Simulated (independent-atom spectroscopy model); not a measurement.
k-ratios are calculated against notional pure-element standards by Monte Carlo with 8000 tracks; absorption is included, secondary fluorescence is not, and H to Be give no line.

**Question.** At 10 keV and take-off angle 52.5° a compound of density 6.555 g/cm³ gives the k-ratios Ba Lα 0.346, Ag Lα 0.302, Sb Lα 0.320. It holds only these elements. What is its simplest formula?

**Answer.** The composition follows by iterating the matrix correction: BaAgSb, with mass fractions Ba 37.4 %, Ag 29.4 %, Sb 33.2 %. The matrix corrections, mass fraction over k-ratio, are Ba 1.08, Ag 0.97, Sb 1.04; the escaping fractions of the generated X-rays are Ba 0.94, Ag 0.93, Sb 0.93.

Run: 0.40 s of CPU time on 1 thread of Intel(R) Xeon(R) Processor @ 2.60GHz (shared host), peak memory 0.87 GiB. The time includes the standards where they had not yet been cached.
